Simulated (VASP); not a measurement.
**Ti3AlC2 under changes of volume**

One of the cells (13.012 Å³/atom); the others are scaled copies at fixed shape and fractional positions:

```xyz
12
Lattice="3.0923 0.0000 0.0000 -1.5462 2.6780 0.0000 0.0000 0.0000 18.8540" Properties=species:S:1:pos:R:3 pbc="T T T"
Ti    1.5462    0.8927   16.4219
Ti    0.0000    1.7854    6.9949
Ti    1.5462    0.8927   11.8592
Ti    0.0000    1.7854    2.4322
Ti    0.0000    0.0000    9.4270
Ti    0.0000    0.0000    0.0000
Al    0.0000    0.0000   14.1405
Al    0.0000    0.0000    4.7135
C     1.5462    0.8927    8.1054
C     0.0000    1.7854   17.5324
C     1.5462    0.8927    1.3217
C     0.0000    1.7854   10.7487
```

- Program: VASP 6.6.1
- Functional: PBE
- Potentials or basis: VASP PAW PBE potentials, release 64 (Ti_sv, Al, C)
- Cutoff: 520 eV
- k mesh: 10 × 10 × 2
- Occupations: fermi-dirac, width 0.05 eV
- Spin: no spin polarisation

```tsv
volume (Å³/atom)	energy over the lowest point (meV/atom)	pressure (GPa)	largest force (eV/Å)
11.991	21.95	11.4	0.071
12.246	7.47	6.8	0.216
12.501	0.00	2.6	0.403
13.012	?	?	?
13.267	13.21	-7.7	0.887
13.522	27.63	-10.5	1.025
```

Problem. What does the run at 13.012 Å³/atom give?

Solution. Energy over the lowest point 3.45 meV/atom; pressure -4.6 GPa; largest force 0.738 eV/Å.

Worked out: A Birch-Murnaghan fit of order 3 (a polynomial in V^(-2/3)) to the other rows has its minimum at 12.68 Å³/atom with B0 = V·E''(V) = 184 GPa and B' = 4.1 at fixed shape and positions, which overstates the stiffness. It gives 3.46 meV/atom at 13.012 Å³/atom, against the run's 3.45, and -dE/dV = -4.6 GPa, against -4.6.

Energies are extrapolated to zero smearing.

Caveats: forces of over 1 eV/Å show positions far from the minimum, so gaps and moduli don't describe the material at rest (some runs).

Time and hardware: 6 timed runs behind this (PBE equation of state; inputs of 12 atoms) needed 3.7 to 4 min of wall time each (median 3.7 min), on one MPI rank of Intel Xeon Platinum 8488C (Sapphire Rapids). Launch command: `mpirun -np 1 vasp_std > vasp.out`. The hosts were shared, so the times are rough.
